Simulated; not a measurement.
# Varying the input for ZrRu

The reference input for the program (plane-wave DFT with PAW):

```yaml
crystal:
  lattice:
    - [3.25, 0.0, 0.0]
    - [0.0, 3.25, 0.0]
    - [0.0, 0.0, 3.25]
  atoms:
    - { symbol: Zr, position: [0.5, 0.5, 0.5] }
    - { symbol: Ru, position: [0.0, 0.0, 0.0] }
basis:
  ecutwfc: 420
kpoints:
  mp_grid: { grid: [4, 4, 4] }
hamiltonian:
  xc: pbe
scf:
  occupations: { method: gaussian, width: 0.1 }
output:
  forces: true
  stress: true
  eigenvalues: true
```

Command:

```bash
dft run input.yaml --threads 1 --pin off --max-ram 1331MiB --backend cpu --events-out ev --progress --plain --runs-dir out
```

The run converges in 6 SCF iterations on 10 irreducible k-points: pressure 5.02 GPa, no gap.

These settings were drawn at random to show what each does; none of the numbers is a converged property of the crystal. Each trial's input is given as a difference from the reference's; energies are extrapolated to zero smearing where there is one, and pressure is positive in compression. Charged cells sit in a uniform background, and their pressures hang on that convention.

Question: Trial 1:

```diff
+total_charge: -0.5
 basis:
-  ecutwfc: 420
+  ecutwfc: "26 Ry"
 kpoints:
-  mp_grid: { grid: [4, 4, 4] }
+  mp_grid: { grid: [2, 2, 2], shift: [0.75, 0.69, 0.23] }
```

What does the program give?

Answer: The run converges in 7 SCF iterations on 8 irreducible k-points: pressure -9.72 GPa (with the neutralising background of the charged cell), no gap. It warns that the cutoff lies under the recommended one, 420 eV for these potentials; that the mesh lowers the symmetry.

Time and hardware: of two timed runs behind this (PBE single point; inputs of 2 atoms), the shorter took 1.8 s of wall time and the longer 2.3 s, on one thread (processor not recorded). The program was a development build.
